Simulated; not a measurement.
## CsCl: stationary points along a deformation path

Computed with DFT r2SCAN, scalar-relativistic, plane waves, PAW. Cutoff 500 eV, Γ-centred 6×6×6 k-points, Gaussian smearing of 0.05 eV. No spin polarisation. Energies are free energies at this smearing, counted from the undisturbed cell; pressure is positive in compression.

The undisturbed cell (as given, not relaxed at this level; it stands at -0.1 GPa; this rock-salt form isn't the usual structure):

```yaml
crystal:
  lattice:
    - [0.00000, 3.51000, 3.51000]
    - [3.51000, 0.00000, 3.51000]
    - [3.51000, 3.51000, 0.00000]
  atoms:
    - { symbol: Cs, position: [0.00000, 0.00000, 0.00000] }
    - { symbol: Cl, position: [0.50000, 0.50000, 0.50000] }
```

At fixed volume and fractional coordinates, lengths along (0.000, 0.000, 1.000) are scaled against those across it; ρ is that ratio over its starting value. V = 43.244 Å³/atom. Δσ is the stress along the axis less the mean stress across it (compression positive).

```csv
ρ,ΔE (meV/atom),Δσ (GPa),space group
0.650,1100.7,41.96,I4/mmm
0.707,591.5,26.25,I4/mmm
0.780,245.2,13.86,I4/mmm
0.850,88.0,6.97,I4/mmm
0.920,20.0,2.86,I4/mmm
0.960,4.5,1.26,I4/mmm
1.000,0.0,0.00,Fm-3m
1.050,5.6,-1.25,I4/mmm
1.100,20.5,-2.29,I4/mmm
1.200,70.5,-4.10,I4/mmm
1.300,142.4,-5.94,I4/mmm
1.414,249.4,-8.31,I4/mmm
1.500,348.4,-10.38,I4/mmm
```

Question: How does the stress give the slope of the energy, and where is the energy stationary?

Answer: Along the path d ln(length) is 2/3 d ln ρ on the axis and −1/3 d ln ρ across it, so dE/d ln ρ = −(2/3) V Δσ: the energy falls with ρ where Δσ is positive. Δσ vanishes or changes sign at ρ = 1.000 (Fm-3m), a minimum at 0.0 meV/atom. Pairs of stationary points between two samples would go unseen, and could change a minimum read from distant neighbours into a maximum. At ρ = 1.000 the cell is cubic, where symmetry alone makes the stress isotropic and the slope zero.

Question: Which shear constant sets the curvature at ρ = 1?

Answer: For a cubic crystal E/V = (2/3) C (ln ρ)² with C = C′ = (C11 − C12)/2, so Δσ = −2C ln ρ. The parabola of Δσ against ln ρ through ρ = 0.960, 1 and 1.050 gives C ≈ 14.2 GPa with the ions clamped, rough because the steps are large.

Question: Integrate that slope from ρ = 1 to 1.200 by the trapezoid rule.

Answer: With V/N in Å³ and 1 eV/Å³ = 160.2 GPa the slopes at ρ = 1.000, 1.050, 1.100, 1.200 are 0, 225, 411, 738 meV/atom per unit of ln ρ. The steps add 5.5 + 14.8 + 50.0 = 70.3 meV/atom, against 70.5 from the energies; the trapezoid rule misses the curvature of the slope within each step.

Cost: 12 of the runs behind this (r2SCAN single point; inputs of 2 atoms) took 4.1 to 8 s of wall time each (median 6.6 s), on one thread of Intel Xeon Platinum 8259CL (Skylake/Cascade Lake). Launch command: `dft run input.yaml --threads 1 --pin off --max-ram 2560MiB --backend cpu --events-out ev --progress --plain --runs-dir out`. The hosts were shared, so the times are rough. The program was a development build.
